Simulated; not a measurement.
LuHg: changes ranked by their effect on the pressure

```xyz
2
Lattice="3.6070 0.0000 0.0000 0.0000 3.6070 0.0000 0.0000 0.0000 3.6070" Properties=species:S:1:pos:R:3 pbc="T T T"
Lu    1.8035    1.8035    1.8035
Hg    0.0000    0.0000    0.0000
```

Atom numbers follow the list: Lu1, Hg2.

The cell is COD entry 1523433, as deposited and not checked against the literature; nothing was relaxed.

Method: DFT, PBE, all-electron LAPW, scalar-relativistic.

Sampling and basis: a Γ-centred 10×10×10 k mesh, Fermi–Dirac smearing of 0.05 eV, basis error target 0.25 meV/atom, no spin polarisation.

Spin–orbit coupling is off unless a change turns it on.

In this reference run the pressure is 3.1 GPa (positive in compression). Each change below is made alone, on the same k mesh, with fractional coordinates held unless an atom is moved; x, y and z are the Cartesian axes.

Question: Order the changes by the shift of the pressure, most negative first.
A. volume scaled by 0.98
B. functional pbesol
C. no relativity
D. volume scaled by 1.02
E. spin-orbit coupling on
F. functional lda

Answer: F (-7.2 GPa), B (-4.2 GPa), D (-1.6 GPa), E (-1.0 GPa), A (+1.8 GPa), C (+12.0 GPa).

Timing: 7 timed runs behind this (inputs of 2 atoms) took 32 s to 8.1 min of wall time each (median 55 s), on one thread of Intel Xeon Platinum 8259CL (Skylake/Cascade Lake), where recorded. Some hosts were shared with other jobs. The program was a development build.
